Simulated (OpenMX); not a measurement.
# BaO under changes of volume

One of the cells (20.797 Å³/atom); the others are scaled copies at fixed shape and fractional positions:

```
Ba O
1.0
     0.00000    2.75000    2.75000
     2.75000    0.00000    2.75000
     2.75000    2.75000    0.00000
Ba O
1 1
Direct
  0.00000 0.00000 0.00000
  0.50000 0.50000 0.50000
```

```yaml
Program: OpenMX 3.8.5
Functional: PBE
Potentials_or_basis: OpenMX 2013 PBE set, Ba10.0-s3p2d2, O6.0-s2p2d1, fixed grid of 40 × 40 × 40 points
k_mesh: 9 × 9 × 9
Occupations: fermi-dirac, width 0.05 eV
Spin: no spin polarisation
```

```tsv
volume (Å³/atom)	energy over the lowest point (meV/atom)	gap on the mesh (eV)
19.549	88.74	1.35
19.965	?	?
20.381	38.65	1.54
20.797	22.40	1.62
21.213	11.10	1.69
21.629	3.74	1.73
22.045	0.00	1.76
```

**Question.** What does the run at 19.965 Å³/atom give?

**Answer.** Energy over the lowest point 60.56 meV/atom; gap on the mesh 1.45 eV.

Worked out: A Birch-Murnaghan fit of order 3 (a polynomial in V^(-2/3)) to the other rows has its minimum at 22.37 Å³/atom, just outside them, with B0 = V·E''(V) = 54 GPa (rough, since the energies scatter). It gives 60.43 meV/atom at 19.965 Å³/atom, against the run's 60.56. A parabola through the other rows of the gap, of slope 4.75 eV per unit of ln V there, gives 1.46 eV, against the run's 1.45.

Energies are extrapolated to zero smearing.

Caveats: spin-orbit coupling is left out, which moves the levels of the heavy elements; an odd mesh through Γ misses points on the zone boundary, where band edges often lie; the basis of atomic orbitals isn't converged, which shifts pressures, moduli and gaps.

Time and hardware: 7 timed runs behind this (PBE single point; inputs of 2 atoms) took 4.9 to 5.7 min of wall time each (median 5.4 min), on one thread of Intel Xeon Platinum 8488C (Sapphire Rapids). Launch command: `openmx BaO.dat -nt 1 > BaO.std`. The hosts were shared with other jobs.
